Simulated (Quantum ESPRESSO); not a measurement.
## TlBiSe2: equation of state with LDA

Crystal: TlBiSe2.

```xyz
4
Lattice="2.1412 1.2362 7.5850 -2.1412 1.2362 7.5850 0.0000 -2.4724 7.5850" Properties=species:S:1:pos:R:3 pbc="T T T"
Bi    0.0000    0.0000    0.0000
Tl    0.0000    0.0000   11.3775
Se    0.0000    0.0000    5.9435
Se    0.0000    0.0000   16.8114
```

The cell comes from a database or a generator and needn't be the stable form of this composition.

| Property | Result |
| --- | --- |
| Program | Quantum ESPRESSO 7.5 |
| Task | equation of state |
| Functional | LDA |
| Potentials or basis | PseudoDojo 0.4.1 SR LDA standard |
| Cutoff | 1170 eV |
| Density cutoff | 4680 eV |
| k mesh | 4 × 4 × 4 |
| Occupations | fermi-dirac, width 0.05 eV |
| Spin | no spin polarisation |
| Form of the LDA correlation | PW92 |
| Mixing beta | 0.5 |
| Most SCF iterations | 120 |
| SCF threshold | 8e-10 Ry |

* Equilibrium volume: 28.16 Å³/atom (rough: see the caveat)
* Bulk modulus at fixed shape and positions: 55 GPa (rough)

Energy against volume, from the lowest point:
```tsv
volume (Å³/atom)	energy (meV/atom)
28.308	0.00
28.911	3.12
29.513	10.08
30.115	20.45
30.717	33.86
```

All runs of the series together: 27 min on 1 thread of Arm Neoverse V1, on a shared host.

Caveat: the k mesh is coarse (spacing up to 0.43 Å⁻¹), so the values aren't converged; the minimum lies near or beyond the end of the volumes run; the cell was scaled at fixed shape and fractional positions, which overstates the stiffness of a crystal with free parameters, most of all of layers and chains.
